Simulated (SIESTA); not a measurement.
Crystal: AgI.

```xyz
2
Lattice="0.0000 3.0845 3.0845 3.0845 0.0000 3.0845 3.0845 3.0845 0.0000" Properties=species:S:1:pos:R:3 pbc="T T T"
I     3.0845    3.0845    3.0845
Ag    0.0000    0.0000    0.0000
```

Measurements of this composition are mostly on another form, of space group No. 229.

Base run:

- Program: SIESTA 5.4.2
- Functional: BLYP
- Potentials or basis: PseudoDojo 0.4 standard (PBE files)
- Basis: DZP (energy shift 0.003 Ry; two zetas on semicore shells)
- Grid cutoff: 800 Ry
- Energy shift: 0.003 Ry
- k mesh: 8 × 8 × 8
- Occupations: fermi-dirac, width 0.05 eV
- Spin: no spin polarisation

Its results: band gap on the k mesh 0.82 eV, indirect (least direct gap 2.65 eV); pressure 3.4 GPa.

Q: The run is repeated on the same cell with these changes: functional from BLYP to AM05; potentials or basis from PseudoDojo 0.4 standard (PBE files) to PseudoDojo 0.4 standard (PBEsol files). What comes out?

A: Band gap on the k mesh 0.82 eV, indirect (least direct gap 2.57 eV); pressure -2.3 GPa.

Caveats: short orbitals over semicore shells can move pressures by several GPa; the potentials were made for another functional, which shifts forces and pressure; spin-orbit coupling is left out, which moves the levels of the heavy elements; the basis of atomic orbitals isn't converged, which shifts pressures, moduli and gaps.

Wall time of the runs with 2 atoms in the input: BLYP band structure, 21 s; AM05 band structure, 24 s. They ran on one thread of Arm Neoverse V2. Launch command: `siesta < AgI.fdf > AgI.out 2>&1`. Each time covers all that its run computed. The hosts were shared with other jobs.
